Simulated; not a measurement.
A sound run on GdGa (Cmcm), volume scaled by 0.92 (DFT, PBE, all-electron PAW with datasets made for the crystal, scalar-relativistic):

```yaml
crystal:
  lattice:
    - [2.0688828947, -5.3862937199, 0.0]
    - [2.0688828947, 5.3862937199, 0.0]
    - [0.0, 0.0, 4.0294182144]
  atoms:
    - { symbol: Gd, position: [0.64406981, 0.35593019, 0.75], spin: 7.0 }
    - { symbol: Gd, position: [0.35593019, 0.64406981, 0.25], spin: 7.0 }
    - { symbol: Ga, position: [0.93033379, 0.06966621, 0.75] }
    - { symbol: Ga, position: [0.06966621, 0.93033379, 0.25] }
magnetization:
  spin_polarized: true
kpoints:
  mp_grid: { grid: [6, 6, 6] }
scf:
  occupations: { method: fermi_dirac, width: 0.05 }
hamiltonian:
  xc: pbe
  pseudopotentials: { kind: all_electron, datasets: crystal }
output:
  forces: true
  stress: true
  eigenvalues: false
```

It converged in 9 iterations. Site moments (μB): Gd1 7.13, Gd2 7.13, Ga3 -0.01, Ga4 -0.01. Cell moment 15.17 μB. Pressure 7.68 GPa.

The input is then changed, output keys apart:

```diff
+  hubbard: { sites: [{ species: Gd, l: f, u_eff: 8.0 }], double_counting: amf }
```

**Question.** How does the run end?

**Answer.** The program refused the input.
```
Error: 2 input errors — fix all and re-run
  2. hamiltonian.pseudopotentials.datasets: crystal with hamiltonian.hubbard without hamiltonian.hubbard.projectors: augmentation-sphere — beside datasets made for the crystal a Hubbard term projects on shells inside the augmentation spheres: set hamiltonian.hubbard.projectors: augmentation-sphere, with a U that was fitted under it, at the same cutoff radius
```
